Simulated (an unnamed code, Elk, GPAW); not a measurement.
## Equation of state of IrAl under PBEsol

Symmetry: Pm-3m, No. 221, cubic system. Conventional cell: a = 2.995 Å, b = 2.995 Å, c = 2.995 Å, α = 90.00°, β = 90.00°, γ = 90.00°. Ir (site symmetry m-3m) has 8 Al at 2.59 Å as nearest neighbours. Al (site symmetry m-3m) is surrounded by 8 Ir at 2.59 Å.

The cell comes from a database or a generator and needn't be the stable form of this composition.

The cell was scaled at fixed shape and fractions and run with GPAW, PAW data sets generated for this functional, cutoff 600 eV; PBEsol, k mesh 9 × 9 × 9 on the cell of 2 atoms, fermi-dirac occupations of 0.05 eV, no spin polarisation, no spin-orbit coupling. Energies are those that the program minimises, any entropy of the smearing included. For a metal such a mesh isn't converged to the digits shown.

| V (Å³/atom) | energy over the lowest row (meV/atom) |
| --- | --- |
| 12.6210 | 37.64 |
| 12.8896 | ? |
| 13.1581 | 3.07 |
| 13.4266 | 0.00 |
| 13.6952 | 5.08 |
| 13.9637 | 17.42 |
| 14.2322 | 36.28 |

**Question.** Fit the third-order Birch-Murnaghan form, give V0, B0 and B′, and predict the energy left open.

**Answer.** With y = (V0/V)^(2/3), E = E0 + (9 V0 B0/16) [(y - 1)³ B′ + (y - 1)² (6 - 4y)]. Least squares through the rows shown give V0 = 13.3888 Å³/atom, E0 = -0.08 meV, B0 = 245.8 GPa (1 eV/Å³ = 160.218 GPa) and B′ = 4.60, with a largest miss of 0.01 meV. At V = 12.8896 the form with these constants gives 15.25 meV; the run gave 15.26 meV an atom. Other set-ups at this level, from all their volumes (Å³/atom, GPa): Elk, all-electron APW+lo, large basis: V0 13.351, B0 245.6; the unnamed code, all-electron LAPW, scalar-relativistic: V0 13.344, B0 245.8.

Wall times with 2 atoms in the input: PBEsol equation of state in the unnamed code, 68 s on one thread, on Arm Neoverse V2. The times give a sense of scale. The hosts were shared with other jobs. The unnamed code was a development build.
